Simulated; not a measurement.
# ¹⁷O NMR of the central transition in LiVSiO5

Cell: a Materials Project structure (computed, not necessarily an observed phase).

Space group Cmme (No. 67); a = 8.9403, b = 8.9623, c = 4.6291 Å.

| site | Wyckoff | site symmetry | x | y | z |
| --- | --- | --- | --- | --- | --- |
| Li | 4f | .2/m. | 0.2500 | 0.7500 | 0.5000 |
| V | 4g | mm2 | 0.5000 | 0.7500 | 0.1044 |
| Si | 4a | 222 | 0.2500 | 0.0000 | 0.0000 |
| O7 | 16o | 1 | 0.1479 | 0.8924 | 0.7899 |
| O8 | 4g | mm2 | 0.5000 | 0.7500 | 0.7517 |

One atom of each set is listed; the run and its k-mesh use a cell of 16 atoms with edges of 6.33, 6.33, 4.63 Å.

Method: Kohn–Sham DFT, PBE, plane waves and PAW, scalar-relativistic, 420 eV cutoff, Γ-centred 4×4×5 k-points, Fermi–Dirac smearing 0.02 eV.

¹⁷O has I = 5/2 and Q = -25.58 mb (Pyykkö 2018); at 11.7 T its Larmor frequency is ν₀ = 67.6 MHz. Only the quadrupole interaction is simulated: positions count from each site's isotropic chemical shift, and J coupling is left out, as are shift anisotropy and dipolar coupling, which fast spinning averages.

Question: Give C_Q, η, the quadrupolar product P_Q = |C_Q|(1 + η²/3)^½, the second-order isotropic shift and the breadth of the pattern (fast magic-angle spinning) for each O site.

Answer: 

| site | first shell | C_Q (MHz) | η | P_Q (MHz) | δ_QIS (ppm) | breadth (kHz) |
| --- | --- | --- | --- | --- | --- | --- |
| O7 | 1 Si at 1.65 Å, 1 V at 1.90 Å, 1 Li at 2.06 Å | -4.21 | 0.51 | 4.39 | -25.3 | 3.97 |
| O8 | 1 V at 1.63 Å; also 2 Li at 2.52 Å | 0.510 | 0.53 | 0.533 | -0.374 | 0.0586 |

δ_QIS = −(ν_Q²/30ν₀²)[I(I+1) − 3/4](1 + η²/3) × 10⁶ ppm with ν_Q = 3|C_Q|/[2I(2I−1)]; it falls as 1/B₀² in ppm, and the breadth as 1/B₀ in kHz.

At O8 V_zz points along its bond to V (within 1°).

The largest force is 1.3 eV/Å, so the atoms aren't at the calculated equilibrium and relaxing them would move these values.

The run behind this (16 atoms in its input) took 12 s of wall time on one thread of AMD EPYC 9R45 (Zen 5). The command was `dft run input.yaml --threads 1 --pin off --max-ram 2560MiB --backend cpu --events-out ev --progress --plain --runs-dir out`. The host was shared, and the program was a development build.
